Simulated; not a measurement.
# What DFT gives for Rb₂PbO₃

```
Pb O Rb
1.0
     5.50526    3.80665    0.00000
     5.50526   -3.80665    0.00000
     0.00000    0.00000   -6.10669
Pb O Rb
2 6 4
Cartesian
  5.5053 -3.1032 -4.5800
  5.5053 3.1032 -1.5267
  1.3543 0.0000 0.0000
  9.6562 0.0000 -3.0533
  9.6562 0.0000 0.0000
  1.3543 0.0000 -3.0533
  5.5053 -0.8375 -4.9464
  5.5053 0.8375 -1.8931
  3.7194 1.0963 -4.5800
  7.2912 -1.0963 -1.5267
  7.2912 1.0963 -4.5800
  3.7194 -1.0963 -1.5267
```

Single point with r2SCAN, no spin polarisation. Cutoff 500 eV, PAW datasets, 4×4×4 Γ-centred k mesh, fermi-dirac filling (width 0.0409 eV).

(1) What is the formation energy?

(2) Is there a gap, and of what kind?

(3) Is the cell too large or too small?

(4) Describe some of the short contacts.

(5) Give the Bader charges.

Origin: a database entry at a rescaled volume. Caveats: no spin-orbit coupling, which can shift this gap by tenths of an eV; forces this large suggest misplaced atoms in the database entry; atoms or cell far from equilibrium.

Results:

(1) -1.26 eV an atom against the elements' usual phases (free molecules for gases, crystals otherwise, with no correction for O₂ or N₂), so it is bound against them; other compounds may still compete. Relaxing would lower it.

(2) The gap is 1.00 eV, direct at the points sampled.

(3) The pressure is -2.0 GPa (compression positive), so with the atoms held at these fractions the cell would first shrink; the forces are large, so a full relaxation may end otherwise. The principal stresses -6.8, -1.1, 1.8 GPa differ, so its shape would change too.

(4) Pb–O at 2.16 Å: least valence density 0.62 e/Å³ and ELF 0.25 there. O–Rb at 2.66 Å: least valence density 0.17 e/Å³ and ELF 0.06 there, a closed-shell (ionic or weak) contact. Both are smooth PAW fields, read partly inside the augmentation spheres.

(5) Bader charges in e: Rb +0.85, Pb +1.86, O -1.18. In the mean Pb gives up most and O takes most.

Run time: the run behind this (12 atoms in its input) took 3.9 min (wall time) on one thread (processor not recorded). The program was a development build.
